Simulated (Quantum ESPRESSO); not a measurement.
ZrSe2, 3 atoms in the cell. The structure is trigonal, space group P-3m1 (No. 164). The conventional cell has a = 3.798 Å, b = 3.798 Å, c = 6.192 Å, α = 90.00°, β = 90.00°, γ = 120.00°. Around Zr (site symmetry -3m) lie 6 Se at 2.68 Å. Se (site symmetry 3m) is surrounded by 3 Zr at 2.68 Å. 

* Program: Quantum ESPRESSO 7.5
* Task: energy-loss spectrum
* Functional: PBE
* Potentials or basis: GBRV 1.5 PBE
* Cutoff: 612 eV
* Density cutoff: 4898 eV
* k mesh: 4 × 4 × 2, shifted
* Occupations: fermi-dirac, width 0.05 eV
* Spin: no spin polarisation
* Iterations: 300
* Mixing beta: 0.5
* Most SCF iterations: 120
* SCF threshold: 6e-10 Ry

Potentials or basis: GBRV 1.5 PBE.

Run with:

```console
$ OMP_NUM_THREADS=1 pw.x -in pw.in > pw.out
$ OMP_NUM_THREADS=1 pw.x -in scf2.in > scf2.out
$ OMP_NUM_THREADS=1 turbo_eels.x -in eels.in > eels.out
$ OMP_NUM_THREADS=1 turbo_spectrum.x -in spectrum.in > spectrum.out
```

Hardware: 1 thread of Arm Neoverse V1 (shared host).

Question: How long does it take, and how much memory?

Answer: It took 7.9 min on 1 thread of Arm Neoverse V1 (shared host), peak memory 0.36 GiB. Counts: scf iterations 14, k pools 1, bands 19, k points 5, g dense 60239.
